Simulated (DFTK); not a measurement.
# NbRh (P4/mmm) in DFTK: reference runs

Aim: a first look at NbRh with PBE, on the cell as given.

Program: DFTK 0.8.2. These are calculated values, not measurements. Logs are shortened: lines on timing, memory, paths and dates and some standing lists are left out, and cuts for length are marked.

## 1. The crystal as given

Symmetry: P4/mmm, No. 123, tetragonal system. Conventional cell: a = 2.842 Å, b = 2.842 Å, c = 3.809 Å, α = 90.00°, β = 90.00°, γ = 90.00°. Rh (site symmetry 4/mmm) is surrounded by 8 Nb at 2.77 Å and 4 Rh at 2.84 Å. Around Nb (site symmetry 4/mmm) lie 8 Rh at 2.77 Å and 4 Nb at 2.84 Å.

## 2. Single point, PBE

The input, run.jl:

```julia
using DFTK
using PseudoPotentialData
using Unitful, UnitfulAtomic
using LinearAlgebra, Printf
include("save.jl")
disable_threading()

# lattice vectors are the columns
lattice = austrip(1u"Å") * [         2.842            0.0            0.0;
                      0.0          2.842            0.0;
                      0.0            0.0          3.809]
symbols   = [:Rh, :Nb]
positions = [[0.5, 0.5, 0.5],
             [0.0, 0.0, 0.0]]
pseudopotentials = PseudoFamily("dojo.nc.sr.pbe.v0_4_1.standard.upf")
elements = Dict(s => ElementPsp(s, pseudopotentials) for s in unique(symbols))
atoms    = [elements[s] for s in symbols]

build_model(lattice, positions; symmetries=true) =
    model_DFT(lattice, atoms, positions;
              functionals=PBE(),
              temperature=austrip(0.05u"eV"),
              smearing=Smearing.FermiDirac(),
              symmetries)
Ecut  = 44.0  # hartree
kgrid = [9, 9, 7]
tol   = 1e-6
to_GPa = ustrip(uconvert(u"GPa", 1u"hartree/bohr^3"))

model = build_model(lattice, positions)
basis = PlaneWaveBasis(model; Ecut, kgrid)
display(basis)
scfres = self_consistent_field(basis;
                               tol,
                               nbandsalg=AdaptiveBands(model; n_bands_converge=20))
display(scfres.energies)
@printf "Fermi level: %.6f eV\n" ustrip(auconvert(u"eV", something(scfres.εF, NaN)))
forces = compute_forces_cart(scfres)
println("Forces (eV/Å)")
for (s, f) in zip(symbols, forces)
    @printf "%-3s %12.6f %12.6f %12.6f\n" s ustrip.(auconvert.(u"eV/Å", f))...
end
stress = compute_stresses_cart(scfres)
println("Stress (GPa)")
display(round.(stress * to_GPa; digits=4))
println("Levels at the first k-point (eV): ", round.(ustrip.(auconvert.(u"eV", scfres.eigenvalues[1][1:scfres.n_bands_converge])); digits=4))
save_scf!(scfres; forces, stress)
```

Potentials or basis: dojo.nc.sr.pbe.v0_4_1.standard.upf (PBE).

Run with:

```bash
$ julia --threads=1 run.jl  # save.jl only writes the numbers to a file and isn't shown; printed stress counts tension as positive; times include loading and compiling
```

The program printed:

```text
PlaneWaveBasis discretization:

    Ecut                 : 44.0 Ha
    fft_size             : (36, 36, 45), 58320 total points
    kgrid                : MonkhorstPack([9, 9, 7])
    num.   red. kpoints  : 567
    num. irred. kpoints  : 60

    Discretized Model(gga_x_pbe+gga_c_pbe, 3D):
        lattice (in Bohr)    : [5.3706    , 0         , 0         ]
                               [0         , 5.3706    , 0         ]
                               [0         , 0         , 7.19797   ]
        unit cell volume     : 207.61 Bohr³

        atoms                : NbRh
        pseudopot. family    : PseudoFamily("dojo.nc.sr.pbe.v0_4_1.standard.upf")

        num. electrons       : 30
        spin polarization    : none
        temperature          : 0.0018375 Ha
        smearing             : DFTK.Smearing.FermiDirac()

        terms                : Kinetic()
                               AtomicLocal()
                               AtomicNonlocal()
                               Ewald(nothing)
                               PspCorrection()
                               Hartree()
                               Xc(gga_x_pbe, gga_c_pbe)
                               Entropy()
n     Energy            log10(ΔE)   log10(Δρ)   Diag   Δtime
---   ---------------   ---------   ---------   ----   ------
  1   -179.5366776744                   -0.57    4.8    24.1s
  2   -179.5905821325       -1.27       -0.90    1.9    15.1s
  3   -179.6051072122       -1.84       -1.62    2.8    15.8s
  4   -179.6055571647       -3.35       -2.09    1.5    12.8s
  5   -179.6056714625       -3.94       -2.76    2.0    14.3s
  6   -179.6056750198       -5.45       -3.33    2.1    15.9s
  7   -179.6056752687       -6.60       -4.08    2.3    15.7s
  8   -179.6056752746       -8.23       -4.72    2.7    17.1s
  9   -179.6056752749       -9.54       -4.95    2.6    16.6s
 10   -179.6056752750       -9.98       -5.66    1.3    12.0s
 11   -179.6056752750      -11.04       -6.29    2.4    15.8s
Energy breakdown (in Ha):
    Kinetic             56.9674726
    AtomicLocal         -113.7892756
    AtomicNonlocal      14.9386214
    Ewald               -139.5300372
    PspCorrection       5.3598889
    Hartree             28.4724257
    Xc                  -32.0243209
    Entropy             -0.0004502

    total               -179.605675275043
Fermi level: 16.049340 eV
Forces (eV/Å)
Rh      0.000000     0.000000     0.000000
Nb     -0.000000     0.000000    -0.000000
Stress (GPa)
3×3 StaticArraysCore.SMatrix{3, 3, Float64, 9} with indices SOneTo(3)×SOneTo(3):
 -6.2348   0.0      0.0
  0.0     -6.2348   0.0
  0.0     -0.0     -9.8813
Levels at the first k-point (eV): [-62.4436, -38.7922, -30.3973, -30.2039, -30.2039, -14.8772, -14.3498, -14.3498, 8.9814, 10.5523, 11.0363, 13.7914, 13.7914, 15.1215, 15.3537, 17.2622, 20.2196, 20.2196, 20.458, 20.5587]
```

Run time: 6.4 min. Hardware: 1 thread of AMD EPYC, shared host; peak memory 1.8 GiB.

Results:

```
Free energy            : -4887.3194 eV
Pressure               : 7.5 GPa
Band gap on the k mesh : none (metal or under the smearing width)
```

Stress tensor (GPa, compression positive):
```
6.23 0.00 0.00
0.00 6.23 0.00
0.00 0.00 9.88
```
